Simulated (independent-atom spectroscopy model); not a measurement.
## BiSbS₃: ion backscattering

Material: BiSbS₃, density 5.373 g/cm³ (from a DFT-relaxed cell). Simulated ion backscattering from a thin film (Rutherford cross sections with L'Ecuyer screening, mean atomic weights, no energy loss or resonances); ideal resolution, and atoms about as light as the ion give no peak.

Input settings:

```yaml
task: "rbs"
elements: ["Bi", "Sb", "S"]
counts: [1, 1, 3]
density: 5.373   # g/cm^3
ion: "H"
ion_energy: 0.1   # MeV
scattering_angle: 170   # deg
```

Conditions: 0.1 MeV ¹H ions, scattering angle 170°.

```
energy (keV)  assignment  relative intensity  kinematic factor  cross section (b/sr)
        88.3           S                13.3            0.8827                  32.9
        96.8          Sb                41.6            0.9677                   310
        98.1          Bi               100.0            0.9810                   745
```
